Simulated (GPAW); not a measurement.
Crystal: NiO2.

```xyz
3
Lattice="2.4377 -1.4070 0.0000 2.4377 1.4070 0.0000 -1.6073 0.0000 4.5253" Properties=species:S:1:pos:R:3 pbc="T T T"
Ni    0.0000    0.0000    0.0000
O     0.0413    0.0000    3.4800
O     3.2268    0.0000    1.0453
```

```yaml
Program: GPAW 26.7.0
Task: single point
Functional: PBEsol
Potentials_or_basis: PAW data sets generated in the run's folder for this functional
Cutoff: 800 eV
Basis: pw
k_mesh: 11 × 11 × 6
Occupations: fermi-dirac, width 0.05 eV
Spin: collinear spin, ferromagnetic start
Starting_moments: "[1.0, 0.0, 0.0] μB"
```

On this cell: pressure -14.3 GPa; largest force 1.888 eV/Å; net moment 0.00 μB per cell; band gap on the k mesh 0.70 eV, indirect (least direct gap 0.84 eV).

The same run follows on a disturbed copy (atoms moved at random, drawn with an rms of 0.05 Å):

```
CELL_PARAMETERS angstrom
2.43770 -1.40705 0.00000
2.43770 1.40705 0.00000
-1.60732 0.00000 4.52531
ATOMIC_POSITIONS crystal
Ni 0.01786 0.99624 0.00669
O 0.26107 0.27106 0.77033
O 0.74577 0.74526 0.24775
```

Q: What changes?

A: The energy moves by +55.0 meV/atom; pressure -17.6 GPa; largest force 2.502 eV/Å; net moment 0.00 μB per cell; band gap on the k mesh 0.62 eV, indirect (least direct gap 0.74 eV).

Forces in eV/Å, atoms in the order of the input:
```
Ni  -0.146  0.671  0.249
O   -0.154 -0.404  2.221
O    0.300 -0.267 -2.470
```

Stress tensor (GPa, compression positive):
```
-15.02   0.20   2.46
  0.20 -13.67   0.72
  2.46   0.72 -23.97
```

Caveats: the stock nickel data set gives pressures a few GPa off other programs; the run has no moments, though such compounds are often magnetic; a magnetic state may lie lower; an odd mesh through Γ misses points on the zone boundary, where band edges often lie; forces of over 1 eV/Å show positions far from the minimum, so gaps and moduli don't describe the material at rest (some runs).

Time and hardware: of two timed runs behind this (PBEsol single point; inputs of 3 atoms), the shorter took 2.4 min of wall time and the longer 3 min, on 1 to 4 threads or MPI ranks of Intel Xeon 6975P-C (Granite Rapids) or Intel Xeon Platinum 8488C (Sapphire Rapids). The hosts were shared with other jobs.
